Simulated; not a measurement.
## Does relaxation matter for the field gradients of Na₂BeF₄?

Start: a structure deposited in the COD, atoms as given.

Space group P2_1/c (No. 14); a = 5.5590, b = 8.0703, c = 8.8983 Å, β = 118.71°.

| site | Wyckoff | site symmetry | x | y | z |
| --- | --- | --- | --- | --- | --- |
| Na1 | 4e | 1 | 0.9094 | 0.1565 | 0.6247 |
| Na5 | 4e | 1 | 0.6446 | 0.0136 | 0.8631 |
| Be | 4e | 1 | 0.2540 | 0.3020 | 0.9614 |
| F13 | 4e | 1 | 0.7127 | 0.5705 | 0.8998 |
| F17 | 4e | 1 | 0.0148 | 0.1818 | 0.9314 |
| F21 | 4e | 1 | 0.1777 | 0.3923 | 0.7930 |
| F25 | 4e | 1 | 0.4858 | 0.8050 | 0.9800 |

One atom of each set is listed.

Method: Kohn–Sham DFT, PBE, plane waves and PAW, scalar-relativistic, 420 eV cutoff, Γ-centred 5×3×3 k-points, Fermi–Dirac smearing 0.02 eV.

The largest force at the start is 0.42 eV/Å. Relaxing the ions at fixed cell moves them by 0.026 Å at most (atom 15, F) and 0.020 Å rms.

```csv
site,moved (Å),first shell before,first shell after,V_zz before (10²¹ V/m²),η before
Na1,0.010,7 F at 2.27–2.54 Å,7 F at 2.27–2.53 Å,0.58,0.71
Na5,0.020,6 F at 2.27–2.47 Å,6 F at 2.27–2.48 Å,0.44,0.84
Be,0.017,4 F at 1.53–1.56 Å,4 F at 1.54–1.57 Å,0.077,0.64
F13,0.026,1 Be at 1.55 Å,1 Be at 1.56 Å,5.23,0.05
F17,0.023,1 Be at 1.56 Å,1 Be at 1.57 Å,5.32,0.13
F21,0.026,1 Be at 1.53 Å,1 Be at 1.54 Å,4.99,0.34
F25,0.011,1 Be at 1.54 Å,1 Be at 1.57 Å,5.03,0.17
```

Problem. How do the gradients change?

Solution. 

```
site  V_zz after  η after  change of V_zz
 Na1        0.57     0.67           -0.01
 Na5       -0.42     0.85               –
  Be       0.074     0.98            0.00
 F13        5.38     0.06           +0.15
 F17        5.50     0.13           +0.18
 F21        5.13     0.34           +0.14
 F25        5.26     0.18           +0.23
```

The largest change of V_zz along a kept axis is on F25, from 5.03 to 5.26. In per cent, |V_zz| changes by -2 on Na, +3 to +4 on F (all sites that start above 0.5). On Na5 the largest principal value lies along another axis in the second run, so the two V_zz can't be compared directly.

Timing: of two timed runs behind this (inputs of 28 atoms), the shorter needed 72 s of wall time and the longer 2.8 min, on one thread of Arm Neoverse V1. Launch command: `dft run input.yaml --threads 1 --pin off --max-ram 3072MiB --backend cpu --events-out ev --progress --plain --runs-dir out`. The hosts were shared with other jobs. The program was a development build.
